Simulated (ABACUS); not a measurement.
InRh, 2 atoms in the cell. Symmetry: Pm-3m, No. 221, cubic system. Conventional cell: a = 3.196 Å, b = 3.196 Å, c = 3.196 Å, α = 90.00°, β = 90.00°, γ = 90.00°. In (site symmetry m-3m) has 8 Rh at 2.77 Å as nearest neighbours. Rh (site symmetry m-3m) is surrounded by 8 In at 2.77 Å. 

* Program: ABACUS 3.10.1
* Task: relaxation of cell and atoms
* Functional: PBE
* Potentials or basis: PseudoDojo NC SR 0.4.1 PBE standard
* Cutoff: 1211 eV
* Density cutoff: 4844 eV
* Basis: plane waves
* k mesh: 6 × 6 × 6
* Occupations: fermi-dirac, width 0.05 eV
* Spin: no spin polarisation
* Target pressure: 30 GPa
* Radial cutoff of the potentials (pseudo_rcut): 7 bohr
* Max steps of the relaxation: 60
* Force threshold: 0.005 eV/Å
* Optimiser: cg
* Stress threshold: 0.2 kbar
* SCF threshold on the density: 1e-08
* Max SCF steps: 100
* Eigensolver: dav
* Mixing: broyden
* Mixing share: 0.7
* Symmetry key: 1

Potentials or basis: PseudoDojo NC SR 0.4.1 PBE standard, plane waves.

Run with:

```sh
$ OMP_NUM_THREADS=1 python run_abacus.py > log
```

Hardware: 4 MPI ranks on Intel(R) Xeon(R) 6975P-C (Granite Rapids), on a shared host.

Task: How long does it take, and how much memory?

Result: It took 31 s on 4 MPI ranks on Intel(R) Xeon(R) 6975P-C (Granite Rapids), with other jobs on the host, peak memory 0.36 GiB a rank. Counts: scf iterations 61, k points 20, bands 19, ion steps 12, ranks 4.
